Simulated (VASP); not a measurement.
CdCl2:

```
Cd Cl
1.0
     1.92673    1.11240    5.81921
    -1.92673    1.11240    5.81921
     0.00000   -2.22479    5.81921
Cd Cl
1 2
Direct
  0.00000 0.00000 0.00000
  0.75000 0.75000 0.75000
  0.25000 0.25000 0.25000
```

Base run:

```yaml
Program: VASP 6.6.1
Functional: PBE
Potentials_or_basis: VASP PAW PBE potentials, release 64 (Cd, Cl)
Cutoff: 520 eV
k_mesh: 6 × 6 × 6
Occupations: gaussian, width 0.1 eV
Spin: no spin polarisation
```

Its results: band gap on the k mesh 3.41 eV, indirect (least direct gap 3.60 eV); pressure 1.6 GPa; largest force 0.060 eV/Å.

Question: The run is repeated on the same cell with these changes: hubbard terms from none to Cd d U = 2.4 eV. What comes out?

Answer: Band gap on the k mesh 3.50 eV, indirect (least direct gap 3.63 eV); pressure 1.2 GPa; largest force 0.110 eV/Å.

The U term pushes filled and empty states of the shell apart.

A k mesh can miss the band edges.

Wall times with 3 atoms in the input: PBE+U single point, 70 s; PBE single point, 70 s. They ran on one MPI rank of AMD EPYC 9R45 (Zen 5). Launch command: `mpirun -np 1 vasp_std > vasp.out`. Each time covers all that its run computed. The hosts were shared, so the times are rough.
